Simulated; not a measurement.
## HfRu: what relativity and spin–orbit coupling change

```
Hf Ru
1.0
     3.22500    0.00000    0.00000
     0.00000    3.22500    0.00000
     0.00000    0.00000    3.22500
Hf Ru
1 1
Direct
  0.00000 0.00000 0.00000
  0.50000 0.50000 0.50000
```

Atom numbers follow the list: Hf1, Ru2.

The cell is COD entry 1523508, as deposited and not checked against the literature; nothing was relaxed.

One fixed cell is solved with PBE by all-electron LAPW under different relativistic treatments. Pressure is positive in compression.

The runs use a Γ-centred 11×11×11 k mesh, Fermi–Dirac smearing of 0.08 eV, basis error target 0.5 meV/atom, no spin polarisation.

| setting | P (GPa) |
| --- | --- |
| scalar-relativistic | 4.42 |
| non-relativistic | ? |
| with spin–orbit coupling | ? |
| scalar-relativistic, point nuclei | 4.41 |
| scalar-relativistic, inner shells corrected to Dirac | 4.46 |

Problem. What belongs in the row "non-relativistic", column "P (GPa)"?

Solution. 12.71.

Problem. Fill in "P (GPa)" for the row "with spin–orbit coupling".

Solution. 4.19.

Cost: 5 timed runs behind this (inputs of 2 atoms) took 9 s to 1.7 min of wall time each (median 12 s), on one thread of AMD EPYC 9R45 (Zen 5), where recorded. Some hosts were shared, so the times are rough. The program was a development build.
